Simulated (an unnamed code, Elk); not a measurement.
# Deep levels in BePd

```yaml
crystal:
  lattice:
    - [2.81300, 0.00000, 0.00000]
    - [0.00000, 2.81300, 0.00000]
    - [0.00000, 0.00000, 2.81300]
  atoms:
    - { symbol: Be, position: [0.00000, 0.00000, 0.00000] }
    - { symbol: Pd, position: [0.50000, 0.50000, 0.50000] }
```

Atom numbers follow the list: Be1, Pd2.

The cell is COD entry 9008808, as deposited and not checked against the literature; nothing was relaxed.

Spin polarisation is left out, and whether a magnetic state lies lower isn't shown here.

The calculation used DFT, PBE, all-electron APW+lo, Dirac cores, scalar-relativistic bands (Elk 11.2.3 with local patches).

The runs use a Γ-centred 12×12×12 k mesh, Fermi–Dirac smearing of 0.0544 eV, R·Kmax = 8 on the mean sphere radius, lmax = 10, no spin polarisation; the unnamed code's LAPW agrees with Elk's plain run of this crystal in finding no gap (where the two part, Elk's levels and gaps are left out).

Levels are Kohn–Sham eigenvalues in eV below the Fermi level. Cores are solved by the Dirac equation on point nuclei, without Breit or QED terms; the bands are scalar-relativistic. These are initial-state values: measured binding energies are usually larger (except deep s levels of the heaviest atoms), while splittings and shifts carry over better.

Be1 (sphere radius 1.70 bohr, 2.64 e inside): 1s 100.73
Pd2 (sphere radius 2.45 bohr, 44.90 e inside): 1s 24153.4, 2s 3526.1, 2p1/2 3270.6, 2p3/2 3111.2, 3s 636.06, 3p1/2 535.25, 3p3/2 507.46, 3d3/2 329.04, 3d5/2 323.50

(1) What are the spin–orbit splittings of the core shells of Pd2?

Shifts from these values (positive: deeper below the Fermi level) under changes of the run:

```csv
change,Be1 1s (eV),Pd2 1s (eV),Pd2 3d5/2 (eV)
volume scaled by 1.03,+0.06,-0.09,-0.10
functional AM05,-1.37,-28.63,+0.09
functional PBEsol,-0.94,-13.76,+0.02
volume scaled by 0.97,-0.05,+0.09,+0.11
volume scaled by 0.9405,-0.09,+0.18,+0.22
```

Results:

(1) 2p 159.4 eV, 3p 27.8 eV, 3d 5.5 eV.

Wall-clock with 2 atoms in the input: unnamed code, 18 s, on one thread of Arm Neoverse V1 (where recorded). Time covers all that its run computed. The unnamed code was a development build.
